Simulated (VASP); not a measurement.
**AlRh: band structure with PW91**

Crystal: AlRh.

```
CELL_PARAMETERS angstrom
2.97732 0.00000 0.00000
0.00000 2.97732 0.00000
0.00000 0.00000 2.97732
ATOMIC_POSITIONS crystal
Rh 0.50000 0.50000 0.50000
Al 0.00000 0.00000 0.00000
```

The cell comes from a database or a generator and needn't be the stable form of this composition.

```
Program                : VASP 6.6.1
Task                   : band structure
Functional             : PW91
Potentials or basis    : VASP PAW PBE potentials, release 64 (Rh_pv, Al)
Cutoff                 : 520 eV
k mesh                 : 9 × 9 × 9
Occupations            : fermi-dirac, width 0.05 eV
Spin                   : no spin polarisation
Further INCAR settings : ALGO = Fast; EDIFF = 1e-07
```

* Pressure: 5.3 GPa
* Band gap along the path: none (metal or under the smearing width)

Levels at the corners of the path, in eV from the Fermi level:
| point | band 5 | band 6 | band 7 | band 8 | band 9 | band 10 | band 11 | band 12 | band 13 |
| --- | --- | --- | --- | --- | --- | --- | --- | --- | --- |
| Γ | -4.91 | -4.91 | -1.67 | -1.67 | -1.67 | 5.11 | 5.11 | 5.11 | 9.69 |
| X | -6.57 | -4.22 | -3.17 | -3.17 | -1.46 | 0.36 | 6.76 | 10.05 | 10.05 |
| X | -6.57 | -4.22 | -3.17 | -3.17 | -1.46 | 0.36 | 6.76 | 10.05 | 10.05 |
| M | -4.43 | -2.81 | -2.81 | -2.45 | -2.45 | -0.48 | 3.56 | 4.45 | 9.89 |
| M | -4.43 | -2.81 | -2.81 | -2.45 | -2.45 | -0.48 | 3.56 | 4.45 | 9.89 |
| Γ | -4.91 | -4.91 | -1.67 | -1.67 | -1.67 | 5.11 | 5.11 | 5.11 | 9.69 |
| Γ | -4.91 | -4.91 | -1.67 | -1.67 | -1.67 | 5.11 | 5.11 | 5.11 | 9.69 |
| R | -5.84 | -5.84 | -0.41 | -0.41 | 1.81 | 2.95 | 2.95 | 2.95 | 6.79 |
| R | -5.84 | -5.84 | -0.41 | -0.41 | 1.81 | 2.95 | 2.95 | 2.95 | 6.79 |
| X | -6.57 | -4.22 | -3.17 | -3.17 | -1.46 | 0.36 | 6.76 | 10.05 | 10.05 |
| M | -4.43 | -2.81 | -2.81 | -2.45 | -2.45 | -0.48 | 3.56 | 4.45 | 9.89 |
| R | -5.84 | -5.84 | -0.41 | -0.41 | 1.81 | 2.95 | 2.95 | 2.95 | 6.79 |

Wall time 16 s on 1 thread of AMD EPYC 9R45 96-Core Processor (Zen 5) (shared host), peak memory 0.12 GiB.

Caveat: the PAW data sets were made with another functional, which shifts forces and pressure a little.
